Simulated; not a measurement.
This was printed by a script on the DFT code, driven from Python, for an SCF with some post-processing of SnIr, space group P6_3/mmc. What did the script look like? Level of theory: LDA, PAW, the default cutoff (420 eV here), 6×6×4 k-points, cold smearing of 0.1 eV.

```
Sn Ir
1.0
     3.98000    0.00000    0.00000
    -1.99000    3.44678    0.00000
     0.00000    0.00000    5.55600
Sn Ir
2 2
Direct
  0.33333 0.66667 0.25000
  0.66667 0.33333 0.75000
  0.00000 0.00000 0.00000
  0.00000 0.00000 0.50000
```

```console
$ python snir.py
DeckWarning: basis.ecutwfc = 420 eV, auto-derived from the records' recommended cutoffs: set by Sn (normal level)
DeckWarning: Sn, Ir: output.efg is read without spin–orbit coupling, which moves field gradients at and beside such atoms by some per cent and up to a factor of two; PAW files take it under magnetization.noncollinear and magnetization.spin_orbit
plan: 38 bands, 21 k-points, plane waves [1470, 1519] grid [27, 27, 40]
converged          True
n_iterations       6
n_electrons        62.0
n_kpoints          21
n_pw               1519
n_symmetry_ops     24
free_energy_ev     -35086.72106638204
fermi_energy_ev    16.514979665858096
hexagonal P6_3/mmc 4 atoms in the conventional cell
a b c (A): [3.98, 3.98, 5.556]  angles: [90.0, 90.0, 120.0]
mass density 13.548 g/cm^3
largest ELF 0.699 at grid fractions [0.074 0.148 0.95 ]
share of the cell with ELF over 0.2: 0.835
share of the cell with ELF over 0.5: 0.058
share of the cell with ELF over 0.7: 0.000
share of the cell with ELF over 0.8: 0.000
share of the cell with ELF over 0.9: 0.000
atom 0 Sn: 6 neighbours within 1.1 of the shortest distance, mean 2.685 A
atom 1 Sn: 6 neighbours within 1.1 of the shortest distance, mean 2.685 A
atom 2 Ir: 8 neighbours within 1.1 of the shortest distance, mean 2.708 A
atom 3 Ir: 8 neighbours within 1.1 of the shortest distance, mean 2.708 A
{'site': 1, 'element': 'Sn', 'v_zz_1e21_v_m2': 7.2499, 'eta': 0.0, 'by_run_symmetry': 'allowed', 'electrostatic_potential_v': -8182.1001}
{'site': 2, 'element': 'Sn', 'v_zz_1e21_v_m2': 7.2499, 'eta': 0.0, 'by_run_symmetry': 'allowed', 'electrostatic_potential_v': -8182.1001}
{'site': 3, 'element': 'Ir', 'v_zz_1e21_v_m2': -32.5854, 'eta': 0.0, 'by_run_symmetry': 'allowed', 'electrostatic_potential_v': -15788.9618}
{'site': 4, 'element': 'Ir', 'v_zz_1e21_v_m2': -32.5854, 'eta': 0.0, 'by_run_symmetry': 'allowed', 'electrostatic_potential_v': -15788.9618}
```
(Warnings from the package without file and line.)

One script that gives this output:

`snir.py`:
```python
"""Electronic structure of SnIr, looked at from several sides."""

from pathlib import Path

import dft as az
import numpy as np
from pymatgen.core import Structure
from pymatgen.symmetry.analyzer import SpacegroupAnalyzer

lattice = az.Lattice.of(
    (3.98, 0.0, 0.0),
    (-1.99, 3.44678, 0.0),
    (0.0, 0.0, 5.556),
)
sites = [
    ("Sn", (1 / 3, 2 / 3, 0.25)),
    ("Sn", (2 / 3, 1 / 3, 0.75)),
    ("Ir", (0.0, 0.0, 0.0)),
    ("Ir", (0.0, 0.0, 0.5)),
]
crystal = az.Crystal(lattice=lattice)
for symbol, position in sites:
    crystal = crystal.atom(symbol, position)

job = (
    crystal.calculation()
    .kpoints(6, 6, 4)  # sampling of the Brillouin zone
    .functional(az.Functional.LDA)
    .occupations(az.OccupationsMethod.COLD)
    .compute(density=True, electron_localization_function=True, output_files={"volumetric_format": "npy"}, electric_field_gradient=True)
)
planned = job.session().plan(threads=1)
facts = planned.describe()
print("plan:", facts["n_bands"], "bands,", len(facts["kpoints_frac"]), "k-points, plane waves", facts["n_pw_range"], "grid", facts["fft_dense"])
done = planned.execute()
summary = done.report

for key in ("converged", "n_iterations", "n_electrons", "n_kpoints", "n_pw", "n_symmetry_ops", "free_energy_ev", "fermi_energy_ev"):
    print(f"{key:18s} {summary[key]}")

final = Structure(done.lattice.cell_ang, [s.symbol for s in done.lattice.sites], [s.position_frac for s in done.lattice.sites])
analyser = SpacegroupAnalyzer(final, symprec=0.01)
standard = analyser.get_conventional_standard_structure()
print(analyser.get_crystal_system(), analyser.get_space_group_symbol(), len(standard), "atoms in the conventional cell")
print("a b c (A):", [round(x, 4) for x in standard.lattice.abc], " angles:", [round(x, 2) for x in standard.lattice.angles])
print(f"mass density {float(final.density):.3f} g/cm^3")

# ELF is 0.5 in a uniform gas and nears 1 where pairs localise
folder = Path(done.write_results("elf"))
elf = np.load(folder / "elf.npy")
peak = np.unravel_index(elf.argmax(), elf.shape)
print(f"largest ELF {elf.max():.3f} at grid fractions", np.round(np.array(peak) / elf.shape, 3))
for level in (0.2, 0.5, 0.7, 0.8, 0.9):
    print(f"share of the cell with ELF over {level}: {np.mean(elf > level):.3f}")

# count neighbours out to a fixed multiple of the shortest distance
for index, (site, neighbours) in enumerate(zip(final, final.get_all_neighbors(5.5))):
    first = min(n.nn_distance for n in neighbours)
    shell = [n for n in neighbours if n.nn_distance < 1.1 * first]
    mean = sum(n.nn_distance for n in shell) / len(shell)
    print(f"atom {index} {site.specie.symbol}: {len(shell)} neighbours within 1.1 of the shortest distance, mean {mean:.3f} A")

for row in summary["efg"]:
    print({k: round(v, 4) if isinstance(v, float) else v for k, v in row.items() if not isinstance(v, (list, dict))})
```

Reading the output:
- Absolute energies stand on the zero of these potentials, so only differences at equal settings mean something. A total without «per atom» is that of the cell as typed.
- For a metal this k-point mesh is coarse: on a finer one energies can move by several to tens of meV an atom and pressures by half a GPa or more, differences at one mesh by less.
- The zero of the levels is a convention of the potentials, so an absolute Fermi energy is no work function.
- Spin-orbit coupling, which matters for elements this heavy, is left out.
- Densities and potentials on the grid are those of the valence electrons, and inside the cores they hang on the potentials used.
- The structure is a deposited one; some such entries were measured under pressure or heat, so a shift against it needn't be the functional's error alone.
- Timing: 4.3 s on 1 thread of Arm Neoverse V2, on a shared host, peak memory 0.53 GiB.

(Lines on the test bed's own set-up are left out of the output.)
